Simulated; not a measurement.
Input, command and steps of a relaxation.

```yaml
crystal:
  lattice:
    - [6.269044, -0.253356, 0.25161]
    - [-0.253356, 6.78272, -0.039655]
    - [0.25161, -0.039655, 6.265771]
  atoms:
    - { symbol: Sr, position: [0.2203141887, 0.9201628882, 0.0732486592] }
    - { symbol: Sr, position: [0.5060753445, 0.557453851, 0.7899534353] }
    - { symbol: Sr, position: [0.6438200655, 0.1295885846, 0.6651804516] }
    - { symbol: Sr, position: [0.019798573, 0.7752438274, 0.5963489916] }
    - { symbol: Ge, position: [0.6781801164, 0.5303593757, 0.275054711] }
    - { symbol: Ge, position: [0.0125494668, 0.2962085968, 0.9361271459] }
    - { symbol: Ge, position: [0.1441754608, 0.2901347673, 0.4176754704] }
    - { symbol: Ge, position: [0.7174748941, 0.9283075766, 0.2430214689] }
    - { symbol: O, position: [0.9585728175, 0.069557072, 0.3834141374] }
    - { symbol: O, position: [0.4302962989, 0.4338943998, 0.4327574356] }
    - { symbol: O, position: [0.6337831595, 0.7986758122, 0.5561923596] }
    - { symbol: O, position: [0.9173203771, 0.7177035206, 0.2422318118] }
    - { symbol: O, position: [0.1236411158, 0.5671208361, 0.8504980669] }
    - { symbol: O, position: [0.5173084379, 0.0896604556, 0.2834025367] }
    - { symbol: O, position: [0.9031669058, 0.4219729983, 0.4899523726] }
    - { symbol: O, position: [0.1863305817, 0.1933285578, 0.7016833827] }
    - { symbol: O, position: [0.5278737081, 0.7261876421, 0.1365710618] }
    - { symbol: O, position: [0.215652526, 0.2816538542, 0.1170347377] }
    - { symbol: O, position: [0.8780360305, 0.0332173472, 0.9484918746] }
    - { symbol: O, position: [0.7393518547, 0.3936177042, 0.0358891269] }
  symmetry: { detect: false }
basis:
  ecutwfc: 420
kpoints:
  mp_grid: { grid: [2, 2, 2], shift: [0.5, 0.5, 0.5] }
hamiltonian:
  xc: pbe
scf:
  occupations: { method: gaussian, width: 0.1 }
  lower_state_search: "off"
output:
  forces: true
  stress: true
  eigenvalues: true
relax:
  adjacent_minimum: "off"
  f_tol: 0.04
  max_steps: 70
  cell: { stress_tol: 0.3 }
```

```bash
dft run input.yaml --threads 2 --pin off --max-ram 5120MiB --backend cpu --events-out ev --progress --plain --runs-dir out
```

All numbers below come from DFT PBE, scalar-relativistic, plane waves, PAW.

Of 26 frames 10 are shown, positions in Å and forces in eV/Å; the SCF threshold varies from step to step. Steps run on the plane waves of an earlier cell, with a Pulay correction in the pressure. The basis is chosen afresh for the last frame, the zero of the energies, and can be on the way; energy and pressure step there, also at an unchanged geometry. Here that happened at step 21 (-6 meV/atom, 0.6 GPa); the frames before carry an error of that size. The mark taken_back stands on steps that the optimiser undid.

```xyz
20
Lattice="6.2690 -0.2534 0.2516 -0.2534 6.7827 -0.0397 0.2516 -0.0397 6.2658" Properties=species:S:1:pos:R:3:forces:R:3 pbc="T T T" step=1 free_energy_over_end_meV_per_atom=217.84 pressure_GPa=2.86
Sr    1.1665    6.1825    0.4779    0.1660   -0.5960    0.5360
Sr    3.2301    3.6215    5.0549   -0.7020   -0.6050    0.7540
Sr    4.1707    0.6895    4.3247   -0.6700    0.1680   -0.8130
Sr    0.0778    5.2296    3.7108    0.1710    0.1460    0.2520
Ge    4.1864    3.4146    1.8730    0.0970    0.1490   -0.0020
Ge    0.2392    1.9688    5.8570    0.4320    2.6140   -0.2310
Ge    0.9354    1.9148    2.6418    0.4420   -0.0380   -0.0830
Ge    4.3238    6.1050    1.6664    0.8770   -0.2260   -0.4060
O     6.0882    0.2137    2.6408    0.1670   -0.9360    0.1170
O     2.6965    2.8168    2.8026   -0.0210    0.0900    0.6260
O     3.9108    5.2346    3.6128    0.2900    0.4030   -0.3110
O     5.6298    4.6260    1.7201   -1.3220    0.4630   -0.4650
O     0.8454    3.7816    5.3376   -0.0710   -0.8980    0.3470
O     3.2916    0.4658    1.9023   -0.2160   -0.0480    0.3910
O     5.6784    2.6139    3.2804   -0.8130    0.6060    0.1240
O     1.2957    1.2363    4.4358    0.4870   -0.0520   -0.7410
O     3.1596    4.7864    0.9597    0.6720   -0.4750   -0.1000
O     1.3100    1.8511    0.7764   -0.0880    0.3500    1.0070
O     5.7347   -0.0348    6.1626   -0.4830   -0.0640    0.2470
O     4.5443    2.4811    0.3953    0.5850   -1.0520   -1.2470
20
Lattice="5.8789 -0.4432 0.3355 -0.4362 7.1764 0.1758 0.3177 0.1544 6.5418" Properties=species:S:1:pos:R:3:forces:R:3 pbc="T T T" step=4 free_energy_over_end_meV_per_atom=131.56 pressure_GPa=0.53
Sr    0.9915    6.6717    0.7117    0.1260    0.2470   -0.1500
Sr    2.9232    3.8480    5.5156    0.1370   -0.1660    0.3060
Sr    3.8828    0.7673    4.2798    0.1040    0.4590    0.6770
Sr    0.1026    5.5772    3.9395    0.3410    0.0630   -0.2120
Ge    3.9138    3.5135    2.0143    0.1570   -0.0340   -0.4200
Ge    0.1805    2.4027    6.2340    0.3550   -0.6830   -0.0590
Ge    0.9409    2.0715    2.7690   -0.3070   -0.0160    0.1690
Ge    3.8910    6.3255    2.0975   -0.0730   -0.4520   -0.7190
O     5.9233    0.0328    2.8911   -0.2900   -0.1150   -0.1840
O     2.6178    2.8704    3.1335    0.0800    0.1370    0.1220
O     3.6054    5.6214    4.0803   -0.1640   -0.2570   -0.2130
O     5.1543    4.8759    1.9835    0.1540    0.1270    0.1250
O     0.6049    4.0410    5.6195   -0.0530    0.6340   -0.2020
O     2.9271    0.2070    2.2141   -0.0690   -0.0410    0.1260
O     5.3032    2.6817    3.3212   -0.2210    0.1800    0.0570
O     1.1525    1.5477    4.7029    0.0450    0.0080    0.0510
O     2.8258    4.9017    1.2445   -0.0070    0.1690    0.0620
O     1.2211    2.1421    0.9046   -0.0950   -0.0010    0.1020
O     5.3166    0.1521    6.7391   -0.1580   -0.2070    0.3040
O     4.0779    2.4380    0.5782   -0.0610   -0.0530    0.0590
20
Lattice="5.6934 -0.4649 0.3209 -0.4515 7.2110 0.1935 0.2943 0.1694 6.5949" Properties=species:S:1:pos:R:3:forces:R:3 pbc="T T T" step=7 free_energy_over_end_meV_per_atom=112.79 pressure_GPa=-0.03
Sr    0.9317    6.8776    0.6089   -0.1120   -0.0870    0.0450
Sr    2.9218    3.9187    5.6232    0.1010    0.0200    0.0110
Sr    3.8476    0.7195    4.4041    0.0810   -0.0160   -0.0320
Sr    0.4468    5.5738    3.6931    0.1390   -0.1790    0.0570
Ge    3.7888    3.5312    2.0506    0.1070    0.0300    0.1910
Ge    0.1518    2.4538    6.2871    0.0480    0.3140   -0.2260
Ge    0.8794    2.0784    2.8027    0.1720   -0.0320   -0.1760
Ge    3.6705    6.3018    2.1273   -0.0210    0.0000    0.2230
O     5.6834    0.0427    2.8571   -0.1140    0.0060    0.1180
O     2.4996    2.8966    3.2156   -0.0710   -0.0550   -0.0250
O     3.5336    5.5509    4.0329   -0.1750    0.0410   -0.1000
O     5.0098    4.9059    1.9009    0.0200    0.0150   -0.1270
O     0.5228    4.1025    5.5762   -0.0670   -0.0390    0.0190
O     2.6589    0.0742    2.4014    0.1170    0.1340   -0.0730
O     5.1056    2.7123    3.3433   -0.0550    0.0370   -0.0170
O     1.0361    1.5114    4.8030   -0.1350    0.0120    0.1270
O     2.6191    4.9129    1.3182   -0.0250   -0.0550   -0.0360
O     1.1707    2.2047    0.9205   -0.0160   -0.0580    0.0800
O     4.9753    0.1546    6.8579   -0.1300   -0.0990   -0.0830
O     3.8986    2.4025    0.6533    0.1340    0.0100    0.0250
20
Lattice="5.6144 -0.3700 0.3362 -0.3447 7.2192 0.1779 0.3055 0.1593 6.5939" Properties=species:S:1:pos:R:3:forces:R:3 pbc="T T T" step=9 free_energy_over_end_meV_per_atom=102.68 pressure_GPa=0.19
Sr    0.9312    6.8762    0.5311   -0.1090   -0.0120   -0.0170
Sr    3.0766    4.0540    5.6787    0.0750   -0.0500    0.0040
Sr    3.8481    0.7387    4.4687    0.0780    0.1670    0.0700
Sr    0.8195    5.4343    3.5067   -0.2270   -0.1970   -0.0060
Ge    3.7942    3.6175    2.1392    0.1770   -0.0890    0.2660
Ge    0.2417    2.5391    6.2380    0.1970    0.3680   -0.0310
Ge    0.9290    2.0058    2.7589    0.1940   -0.1470    0.0090
Ge    3.6690    6.4003    2.1379    0.3190    0.1660   -0.4510
O     5.5903    0.0838    2.9019   -0.0370   -0.0310   -0.0140
O     2.4625    2.9481    3.2504   -0.0480    0.1040   -0.0010
O     3.4434    5.5960    3.9491   -0.0700    0.0810    0.1220
O     4.9977    4.9819    1.8799   -0.0960    0.0420    0.0630
O     0.6326    4.1827    5.5654    0.0530    0.0520   -0.0090
O     2.5866    0.2373    2.3949   -0.0780    0.0120    0.1320
O     5.0826    2.7792    3.3805   -0.0090   -0.0060   -0.0580
O     0.9961    1.5118    4.8311   -0.0840   -0.0180    0.0660
O     2.5707    4.9783    1.3960   -0.0590    0.0040   -0.0810
O     1.2037    2.1801    0.9013   -0.0920   -0.0200   -0.0690
O     4.8278    0.1873    6.8598   -0.1950   -0.3370    0.1840
O     3.9403    2.5234    0.7098    0.0130   -0.0900   -0.1800
20
Lattice="5.5873 -0.1436 0.3649 -0.0918 7.2287 0.0135 0.3255 0.0176 6.6049" Properties=species:S:1:pos:R:3:forces:R:3 pbc="T T T" step=12 free_energy_over_end_meV_per_atom=52.66 pressure_GPa=0.10
Sr    0.9306    6.7734    0.2508   -0.0380    0.0770   -0.0750
Sr    3.5007    4.3460    5.7061    0.0850    0.3490   -0.1550
Sr    3.9395    0.8611    4.6059    0.0010    0.0920    0.0770
Sr    1.0810    5.2187    3.2673   -0.1520    0.1990    0.2210
Ge    3.9434    3.7113    2.2082   -0.4130   -0.3540   -0.1720
Ge    0.5660    2.7123    6.0970    1.0570    0.6040    0.5130
Ge    1.1394    1.7755    2.6081   -0.0180    0.3620    0.1380
Ge    3.7808    6.5471    1.9720   -0.1900   -0.8000    0.6860
O     5.5427    0.1704    2.8848   -0.3290    0.3570   -0.4870
O     2.5396    2.9895    3.2254    0.2150    0.2000   -0.0690
O     3.5072    5.7745    3.8406    0.1900    0.1260   -0.1210
O     5.0645    5.0943    1.8304    0.1920   -0.0830   -0.0050
O     0.9896    4.3502    5.5455   -0.0190    0.0320   -0.0310
O     2.4663    0.4534    2.4722    0.1750   -0.4490    0.2080
O     5.2242    2.8709    3.3460   -0.0110    0.1230    0.1720
O     0.9822    1.4770    4.8500   -0.3560   -0.1730    0.0910
O     2.6294    5.0207    1.3776    0.1110    0.1230    0.2190
O     1.3478    2.1366    0.7739   -0.1190   -0.1440   -0.0730
O     4.4844   -0.1354    6.8690   -0.1710   -0.0920   -0.5380
O     4.2124    2.7538    0.6306   -0.2090   -0.5470   -0.5990
20
Lattice="5.4822 -0.0425 0.2855 0.0312 7.2153 -0.2235 0.2339 -0.2004 6.5707" Properties=species:S:1:pos:R:3:forces:R:3 pbc="T T T" step=15 free_energy_over_end_meV_per_atom=27.38 pressure_GPa=1.59 taken_back
Sr    0.9178    6.7456    0.0203    0.2080    0.3900    0.0880
Sr    3.7874    4.6145    5.5150   -0.1740   -1.9310   -0.1630
Sr    3.7780    0.8860    4.6192    0.0030    0.6050    0.0020
Sr    1.1213    5.1994    3.0844   -0.5430   -0.0360    0.2530
Ge    3.8797    3.5966    1.9640   -0.2440   -0.3520   -0.3580
Ge    0.7624    2.6842    5.9783   -0.2760   -0.9170    0.6960
Ge    1.1042    1.7038    2.5406   -0.7810    1.3970    0.2510
Ge    3.7232    6.4307    1.7441    0.2610   -0.2190    0.6650
O     5.2218    0.3151    2.5842   -0.3460   -0.0970   -0.2500
O     2.5463    2.8867    3.1061    0.1920    0.0020   -0.1280
O     3.6440    5.7789    3.5526    0.0150    0.1410   -0.0670
O     5.0257    4.9992    1.4816    0.0180    0.2650   -0.0230
O     1.1370    4.2944    5.3921    0.0830    0.1300   -0.2620
O     2.2256    0.3088    2.5392    0.7670   -1.2140   -0.1850
O     5.1769    2.9387    3.1838    0.1130    0.0690   -0.0230
O     0.8749    1.3347    4.7708    0.2110    0.0490   -0.1930
O     2.5562    4.8542    1.2987    0.5260    0.1410   -0.3930
O     1.4413    2.0774    0.7187   -0.1250    0.0940   -0.3520
O     3.9187   -0.6019    6.7209    0.1830    1.3720    0.4100
O     4.2666    2.7394    0.2716   -0.0910    0.1120    0.0320
20
Lattice="5.5228 -0.0891 0.2615 -0.0219 7.2249 -0.1833 0.2143 -0.1661 6.5428" Properties=species:S:1:pos:R:3:forces:R:3 pbc="T T T" step=18 free_energy_over_end_meV_per_atom=6.74 pressure_GPa=0.07
Sr    0.9299    6.8117    0.0803   -0.0010    0.0060   -0.0150
Sr    3.6730    4.4839    5.4914    0.0150    0.0190   -0.0070
Sr    3.7785    0.9085    4.5740    0.0110    0.0150    0.0020
Sr    1.0168    5.2329    3.1058    0.0230    0.0160    0.0210
Ge    3.8784    3.5708    1.9251    0.0220   -0.0030    0.0330
Ge    0.6967    2.6737    5.9934    0.0060    0.0000   -0.0130
Ge    1.0698    1.7426    2.5959   -0.0120    0.0070    0.0030
Ge    3.7229    6.4161    1.7776    0.0430    0.0170    0.0250
O     5.2001    0.3556    2.5343    0.0110    0.0180   -0.0070
O     2.5973    2.8379    3.0991   -0.0410   -0.0260   -0.0470
O     3.6693    5.7822    3.5789   -0.0390   -0.0080   -0.0160
O     5.0348    5.0044    1.4607   -0.0020   -0.0240    0.0010
O     1.0965    4.2761    5.3695   -0.0010   -0.0150   -0.0090
O     2.1843    0.2123    2.4981    0.0040   -0.0080    0.0100
O     5.2115    2.9568    3.1558    0.0110   -0.0110   -0.0110
O     0.8878    1.3726    4.7215   -0.0050    0.0080    0.0160
O     2.5884    4.8232    1.2994   -0.0330    0.0070    0.0050
O     1.4185    2.0869    0.7399    0.0180   -0.0050   -0.0220
O     3.9323   -0.5108    6.6965   -0.0050   -0.0020    0.0090
O     4.2617    2.6873    0.2617   -0.0260   -0.0080    0.0220
20
Lattice="5.5212 -0.0883 0.2658 -0.0210 7.2299 -0.1797 0.2184 -0.1626 6.5493" Properties=species:S:1:pos:R:3:forces:R:3 pbc="T T T" step=20 free_energy_over_end_meV_per_atom=6.74 pressure_GPa=0.01
Sr    0.9314    6.8137    0.0849    0.0030    0.0060   -0.0030
Sr    3.6832    4.4986    5.5074    0.0020    0.0040    0.0020
Sr    3.7804    0.9173    4.5816   -0.0030    0.0010   -0.0020
Sr    1.0277    5.2378    3.1164   -0.0040   -0.0010    0.0010
Ge    3.8803    3.5751    1.9321    0.0000    0.0010    0.0070
Ge    0.7005    2.6750    5.9985    0.0010   -0.0070    0.0010
Ge    1.0703    1.7444    2.5924    0.0000   -0.0070    0.0000
Ge    3.7259    6.4241    1.7894    0.0020    0.0080    0.0050
O     5.1972    0.3603    2.5408   -0.0020   -0.0020   -0.0010
O     2.5941    2.8368    3.0949   -0.0010    0.0010   -0.0020
O     3.6570    5.7921    3.5904    0.0040   -0.0080    0.0040
O     5.0362    5.0101    1.4775   -0.0010   -0.0030    0.0010
O     1.1013    4.2782    5.3775   -0.0010    0.0020    0.0010
O     2.1820    0.2132    2.4997    0.0010    0.0020    0.0010
O     5.2129    2.9589    3.1614   -0.0020    0.0030   -0.0020
O     0.8863    1.3749    4.7282    0.0010    0.0000   -0.0040
O     2.5891    4.8301    1.3060    0.0010   -0.0020    0.0000
O     1.4200    2.0823    0.7360    0.0020    0.0060   -0.0070
O     3.9428   -0.5065    6.7091    0.0000    0.0020    0.0000
O     4.2601    2.6933    0.2702   -0.0040   -0.0060   -0.0030
20
Lattice="5.4934 -0.0792 0.2635 -0.0073 7.2870 -0.1885 0.2133 -0.1706 6.5806" Properties=species:S:1:pos:R:3:forces:R:3 pbc="T T T" step=23 free_energy_over_end_meV_per_atom=0.40 pressure_GPa=0.00
Sr    0.9386    6.8681    0.0909   -0.0070   -0.0190   -0.0010
Sr    3.6822    4.5527    5.5354    0.0020    0.0160    0.0270
Sr    3.7521    0.9298    4.6014   -0.0040   -0.0250   -0.0110
Sr    1.0355    5.2643    3.1328   -0.0020    0.0000   -0.0100
Ge    3.8694    3.6050    1.9231   -0.0250    0.1120    0.0170
Ge    0.7039    2.6834    6.0167    0.0350    0.0100    0.0060
Ge    1.0666    1.7565    2.5885   -0.0030   -0.0110   -0.0240
Ge    3.7192    6.4797    1.8021   -0.0040   -0.0580    0.0010
O     5.1572    0.3794    2.5521   -0.0010    0.0130   -0.0020
O     2.5856    2.8543    3.0808   -0.0130   -0.0190    0.0070
O     3.6461    5.8496    3.6104    0.0110    0.0150    0.0190
O     5.0200    5.0626    1.4885    0.0550   -0.0170   -0.0010
O     1.1030    4.2927    5.4034   -0.0080   -0.0020   -0.0070
O     2.1643    0.2127    2.5118   -0.0140    0.0210    0.0110
O     5.1995    2.9921    3.1482    0.0070   -0.0110    0.0000
O     0.8829    1.3934    4.7388   -0.0050    0.0020    0.0080
O     2.5829    4.8747    1.3146   -0.0160   -0.0210   -0.0170
O     1.4129    2.0792    0.7245    0.0000    0.0000    0.0150
O     3.9170   -0.5173    6.7545    0.0000    0.0050   -0.0130
O     4.2405    2.7369    0.2587   -0.0080   -0.0120   -0.0260
20
Lattice="5.4900 -0.0767 0.2625 -0.0046 7.2819 -0.1919 0.2118 -0.1736 6.5880" Properties=species:S:1:pos:R:3:forces:R:3 pbc="T T T" step=26 free_energy_over_end_meV_per_atom=0.00 pressure_GPa=0.04
Sr    0.9388    6.8607    0.0870   -0.0010    0.0020   -0.0010
Sr    3.6825    4.5491    5.5404    0.0000   -0.0030    0.0040
Sr    3.7480    0.9261    4.6029    0.0030    0.0010   -0.0010
Sr    1.0350    5.2610    3.1350    0.0010   -0.0030    0.0000
Ge    3.8670    3.6088    1.9249   -0.0020    0.0030    0.0030
Ge    0.7042    2.6788    6.0238    0.0010   -0.0040    0.0030
Ge    1.0656    1.7556    2.5854   -0.0050    0.0010    0.0020
Ge    3.7192    6.4742    1.7993    0.0020   -0.0010   -0.0030
O     5.1517    0.3827    2.5502   -0.0020    0.0010    0.0000
O     2.5823    2.8533    3.0822    0.0000   -0.0020   -0.0020
O     3.6524    5.8422    3.6097   -0.0020    0.0040   -0.0030
O     5.0235    5.0594    1.4858    0.0050   -0.0040   -0.0010
O     1.1018    4.2878    5.4066    0.0010    0.0010    0.0010
O     2.1618    0.2117    2.5167    0.0010    0.0020    0.0020
O     5.1965    2.9918    3.1498   -0.0010    0.0010   -0.0010
O     0.8814    1.3881    4.7480    0.0010    0.0010   -0.0020
O     2.5816    4.8729    1.3124   -0.0010   -0.0020    0.0010
O     1.4136    2.0786    0.7263    0.0020    0.0020   -0.0040
O     3.9119   -0.5196    6.7610   -0.0020    0.0000    0.0040
O     4.2383    2.7380    0.2573   -0.0010    0.0010   -0.0020
```

The run took 10 min on 2 threads of AMD EPYC (Zen 3) (shared host), peak memory 0.66 GiB.

The k mesh is coarse.